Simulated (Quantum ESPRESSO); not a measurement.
# V in Quantum ESPRESSO: the effect of Hubbard term

Crystal: V.

```
V
1.0
    -1.51435    1.51435    1.51435
     1.51435   -1.51435    1.51435
     1.51435    1.51435   -1.51435
V
1
Direct
  0.00000 0.00000 0.00000
```

Alike in all runs:

```yaml
Program: Quantum ESPRESSO 7.5
Task: Hubbard U by linear response
Functional: PBEsol
Potentials_or_basis: GBRV 1.5 PBEsol
Cutoff: 612 eV
Density_cutoff: 4898 eV
k_mesh: 8 × 8 × 8
Occupations: fermi-dirac, width 0.05 eV
Spin: collinear spin, ferromagnetic start
Starting_moments: "[2.0] μB"
Start_of_the_occupations: default
Hubbard_projectors: atomic
Mixing_beta: 0.3
Most_SCF_iterations: 120
SCF_threshold: 2e-10 Ry
q_mesh: 2 × 2 × 2
```

Q: One run gave: pressure -13.3 GPa; moment 0.00 μB. Which Hubbard term did it use?
A. V d U = 6.0 eV
B. V d U = 0.0001 eV
C. V d U = 8.0 eV

A: B.

```tsv
Hubbard term	pressure (GPa)	moment (μB)
V d U = 0.0001 eV	-13.3	0.00
V d U = 6.0 eV	69.9	4.21
V d U = 8.0 eV	71.5	4.43
```

Caveats: all runs use coarse meshes; the computed U isn't converged in cell size; the U is typed as a test and isn't derived for this compound; the pressure on the cell as given is tens of GPa (some runs).

Timing: 3 timed runs behind this took 92 s to 1.8 min of wall time each, on one thread of Arm Neoverse V2. The hosts were shared with other jobs, which can slow a run.
